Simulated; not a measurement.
# BaF2: a single-point run

Wanted: field gradients for BaF2.

Computed with an electronic-structure code (DFT, PBE, plane-wave PAW, default files, scalar-relativistic, unless a step's input says otherwise).

## (1) The structure to begin with

It takes space group Pnma (No. 62, orthorhombic). The conventional cell has a = 6.714 Å, b = 4.053 Å, c = 7.979 Å, α = 90.00°, β = 90.00°, γ = 90.00°. Around Ba (site symmetry m) lie 9 F at 2.61 to 3.02 Å. F (site symmetry m) has 5 Ba at 2.73 to 3.02 Å as nearest neighbours. Around F (site symmetry m) lie 4 Ba at 2.61 to 2.66 Å.

Coordinates:

```
CELL_PARAMETERS angstrom
6.71353 0.00000 0.00000
0.00000 4.05261 0.00000
0.00000 0.00000 7.97851
ATOMIC_POSITIONS crystal
Ba 0.24916 0.75000 0.11679
Ba 0.25084 0.25000 0.61679
Ba 0.75084 0.25000 0.88321
Ba 0.74916 0.75000 0.38321
F 0.03041 0.25000 0.32959
F 0.64232 0.25000 0.56931
F 0.96959 0.75000 0.67041
F 0.35768 0.75000 0.43069
F 0.46959 0.75000 0.82959
F 0.85768 0.75000 0.06931
F 0.14232 0.25000 0.93069
F 0.53041 0.25000 0.17041
```

## (2) The run

input.yaml reads:

```yaml
crystal:
  lattice:
    - [6.71352662, 0.0, 0.0]
    - [0.0, 4.05260891, 0.0]
    - [0.0, 0.0, 7.97851119]
  atoms:
    - { symbol: Ba, position: [0.24916096, 0.75, 0.11679059] }
    - { symbol: Ba, position: [0.25083904, 0.25, 0.61679059] }
    - { symbol: Ba, position: [0.75083904, 0.25, 0.88320941] }
    - { symbol: Ba, position: [0.74916096, 0.75, 0.38320941] }
    - { symbol: F, position: [0.03040826, 0.25, 0.32958607] }
    - { symbol: F, position: [0.64232027, 0.25, 0.5693078] }
    - { symbol: F, position: [0.96959174, 0.75, 0.67041393] }
    - { symbol: F, position: [0.35767973, 0.75, 0.4306922] }
    - { symbol: F, position: [0.46959174, 0.75, 0.82958607] }
    - { symbol: F, position: [0.85767973, 0.75, 0.0693078] }
    - { symbol: F, position: [0.14232027, 0.25, 0.9306922] }
    - { symbol: F, position: [0.53040826, 0.25, 0.17041393] }
kpoints:
  mp_grid: { grid: [3, 5, 3] }
scf:
  occupations: { method: fermi_dirac, width: 0.02 }
  max_iter: 100
hamiltonian:
  xc: pbe
  pseudopotentials: { kind: paw }
output:
  forces: true
  stress: true
  populations: true
  efg: { quadrupole_moments_barn: { Ba: 0.236 }, contact_densities: true }
magnetization:
  spin_polarized: true
  initial_magnetization: 1
```

Run with:

```sh
$ dft run input.yaml --threads 1 --pin off --max-ram 2560MiB --backend cpu --events-out ev --progress --plain --runs-dir out
```

What happens when this is run?

The program finished normally, with warnings (gradients without spin orbit, seeded moment not kept). Its log warns: «the starting moments were not kept: the SCF closed with an absolute magnetisation of 2.6e-6 μB, where they sum to 1 μB in size (12 sites) ...»

Look at the input: magnetization.spin_polarized is true; magnetization.initial_magnetization is 1. What could go wrong: unrealistic starting moment. The run ends with a total moment of 0.00 μB. It still converged here, which does not make the setting sound.

Run again and compare: delete magnetization.spin_polarized and magnetization.initial_magnetization (the default then holds).

Time and hardware: of two timed runs behind this (inputs of 12 atoms), the shorter needed 17 s of wall time and the longer 46 s, on one thread of Arm Neoverse V2. The hosts were shared, and the program was a development build.
